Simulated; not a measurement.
## Mg$_{2}$Si: how the free axis answers a strain

Mg$_{2}$Si, Fm-3m, a = 6.326 Å. The program: PBEsol, PAW, 420 eV, Γ-centred 8×8×6 mesh on 6 atoms, Gaussian smearing 0.01 eV; no spin polarisation. Series: biaxial strain in the a-b plane, c and atoms relaxed; x is the strain in per cent. The axes a, b, c are those of the computed cell (4.473, 4.473, 6.326 Å), along [1 1 0], [-1 1 0], [0 0 1] of the cell named above. y is the change of c in per cent of 6.326 Å.

```tsv
x (%)	y (%)
-4.5	?
-3.0	1.32
-1.5	0.62
0.0	0.00
1.5	-0.61
3.0	-1.20
4.5	-1.72
```

Q: Fit y = c1 x + c2 x² to the other rows, say what c1 measures, and predict the missing y.

A: Least squares on the rows shown. y = −0.4165 x + 0.007265 x². With no stress along c, c1 = −2C12/C11 = -0.416. At x = -4.5 the fit asked for gives 2.02 %. The run gave 2.04 %, so the fit is 0.02 % too low, within twice the rms miss on the fitted rows (0.01 %).

Where the gap has closed, the smearing of 0.02 eV or less is narrow for a metal on this mesh.

Cost: 10 of the runs behind this (inputs of 6 atoms) took 24 to 91 s of wall time each (median 80 s), on one thread (processor not recorded). Of these: PBEsol single point, 24 s; PBEsol cell relaxation (6 runs), 79 to 91 s each. Each time covers all that its run computed. The program was a development build.
